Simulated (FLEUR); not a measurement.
# TlCl under changes of volume

One of the cells (28.179 Å³/atom); the others are scaled copies at fixed shape and fractional positions:

```
Tl Cl
1.0
     3.83400    0.00000    0.00000
     0.00000    3.83400    0.00000
     0.00000    0.00000    3.83400
Tl Cl
1 1
Direct
  0.00000 0.00000 0.00000
  0.50000 0.50000 0.50000
```

| Quantity | Value |
| --- | --- |
| Program | FLEUR MaX-R8.1 (later development tree) |
| Functional | LDA |
| Potentials or basis | all-electron |
| Basis | FLAPW |
| Kmax | 4.1 1/bohr |
| k mesh | 7 × 7 × 7 |
| Occupations | fermi-dirac, width 0.05 eV |
| Spin | no spin polarisation |

```csv
volume (Å³/atom),energy over the lowest point (meV/atom),gap on the mesh (eV)
26.488,0.00,2.29
27.052,6.92,2.31
28.179,26.13,2.36
29.306,?,?
29.870,65.16,2.42
```

Task: What does the run at 29.306 Å³/atom give?

Result: Energy over the lowest point 51.03 meV/atom; gap on the mesh 2.40 eV.

Worked out: A Birch-Murnaghan fit of order 2 (a polynomial in V^(-2/3)) to the other rows has no minimum within the range. It gives 50.95 meV/atom at 29.306 Å³/atom, against the run's 51.03. A straight line through the other rows of the gap, of slope 1.1 eV per unit of ln V (its deformation potential), gives 2.40 eV, against the run's 2.40.

Energies are extrapolated to zero smearing.

Caveats: spin-orbit coupling is left out, which as a rule narrows the gap of such compounds by several tenths of an eV; an odd mesh through Γ misses points on the zone boundary, where band edges often lie.

Timing: 5 timed runs behind this (LDA equation of state; inputs of 2 atoms) took 30 to 35 s of wall time each (median 32 s), on one thread of Intel Xeon Platinum 8259CL (Skylake/Cascade Lake). Launch command: `inpgen -f crystal.txt -profile fastHighL; fleur_MPI`. The hosts were shared, so the times are rough.
